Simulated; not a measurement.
Input and command of a calculation (plane waves; scalar-relativistic PAW potentials unless the input names others):

```yaml
crystal:
  lattice:
    - [0.0, 2.9056854882, 2.9056854882]
    - [2.9056854882, 0.0, 2.9056854882]
    - [2.9056854882, 2.9056854882, 0.0]
  atoms:
    - { symbol: Pb, position: [0.0, 0.0, 0.0] }
    - { symbol: F, position: [0.25, 0.25, 0.25] }
    - { symbol: F, position: [0.75, 0.75, 0.75] }
basis:
  ecutwfc: 420
kpoints:
  mp_grid: { grid: [8, 7, 9] }
hamiltonian:
  xc: lda
scf:
  occupations: { method: fixed }
  max_iter: 80
output:
  forces: true
  eigenvalues: true
  stress: true
```

```bash
dft run input.yaml --threads 1 --pin off --max-ram 1228MiB --backend cpu --events-out ev --progress --plain --runs-dir out
```

Abridged log:
```
Warning: crystal.symmetry: narrowed to the stabiliser of the k-point mesh — unitary ops 48 → 2; excluded 46 operations that carry a point of the 8×7×9 mesh (shift [0, 0, 0]) off the mesh (the run samples exactly the mesh kpoints.mp_grid names, as under crystal.symmetry.detect: false, and its converged state has the mesh's symmetry, not the crystal's; ε∞, the Born charges and the force constants of a linear response (`dielectric:` by the response, `phonons.method: dfpt`) are averaged over those of the crystal's operations that the state keeps within a tolerance, where `mesh_tensors`, `unaverage ...
Basis set: ecut = 420 eV, 941 PW (Γ)
Bands: 18, of which v1, the nominal top of the filled ones, is band 14 counted from 1 (13 counted from 0)
Symmetry: 2 space group operations
k-points: 253 of 504
SCF iter   1: F=—  HF=-13191.305466 eV  |F-HF|=—  |Δ(HF+E_count)|=         —  Δρ=1.94e-2  dr2=1.39e-1  ethr=1.77e-3  ⟨swp⟩=4.8  Hψ=19444  notcnv=0  defer=433
SCF iter   2: F=—  HF=-13191.281741 eV  |F-HF|=—  |Δ(HF+E_count)|=   2.37e-2  Δρ=1.37e-2  dr2=5.28e-2  ethr=4.96e-4  ⟨swp⟩=2.1  Hψ=10782  notcnv=0  defer=409
SCF iter   3: F=—  HF=-13191.266300 eV  |F-HF|=—  |Δ(HF+E_count)|=   1.54e-2  Δρ=1.47e-3  dr2=5.29e-4  ethr=1.89e-4  ⟨swp⟩=2.1  Hψ=7518  notcnv=0  defer=469
SCF iter   4: F=—  HF=-13191.266088 eV  |F-HF|=—  |Δ(HF+E_count)|=   2.12e-4  Δρ=3.34e-4  dr2=2.19e-5  ethr=1.89e-6  ⟨swp⟩=2.1  Hψ=9102  notcnv=0  defer=493
SCF iter   5: F=—  HF=-13191.266081 eV  |F-HF|=—  |Δ(HF+E_count)|=   6.81e-6  Δρ=3.02e-5  dr2=5.65e-7  ethr=7.83e-8  ⟨swp⟩=2.1  Hψ=8127  notcnv=0  defer=291
SCF iter   6: F=-13191.266081 eV  HF=-13191.266081 eV  |F-HF|=3.38e-10  |Δ(HF+E_count)|=   1.97e-7  Δρ=3.33e-6  dr2=2.72e-9  ethr=3.57e-10  ⟨swp⟩=7.6  Hψ=23746  notcnv=0
SCF 1 converged in 6 iterations: F = -13191.266081 eV  dr2 = 2.72e-9
SCF converged after 6 iterations
Free energy (F): -13191.266081 eV
Harris-Foulkes:  -13191.266081 eV  (|F-HF|=3.38e-10)
Internal energy: -13191.266081 eV  (E = F + TS)
E sigma→0 (E₀):  -13191.266081 eV
Fermi energy:    5.492735 eV
--- Forces (eV/Å), atoms counted from 1 ---
  atom   1  Pb     0.00000000     0.00000000     0.00000000
  atom   2  F     -0.00001110    -0.00000739     0.00001301
  atom   3  F      0.00001110     0.00000739    -0.00001301
--- Stress (GPa, compression-positive) ---
       -0.003150      -0.000017      -0.000268
       -0.000017      -0.002772       0.000086
       -0.000268       0.000086      -0.002964
  P = ⅓ Tr σ = -0.0030 GPa (-0.030 kbar)
```

One setting here is unusual or wrong in general: a mesh that breaks the symmetry (kpoints.mp_grid.grid: [8, 8, 8] → [8, 7, 9]). For this cell it did little harm to the result: the run converged in 6 SCF iterations with an energy at zero smearing within 0.01 meV/atom of the reference's, pressure 0.00 GPa, largest force 0.000 eV/Å, gap on the mesh 4.27 eV. The program drops the symmetry operations that the mesh breaks, which leaves more k-points to solve, 253 here. A reference run on usual settings, whose relaxation ended at this geometry, converged, and the end of its own relaxation has pressure 0.00 GPa, largest force 0.000 eV/Å, gap on the mesh 4.25 eV.

The run took 19 s on 1 thread of Arm Neoverse N1, with other jobs on the host, peak memory 0.43 GiB.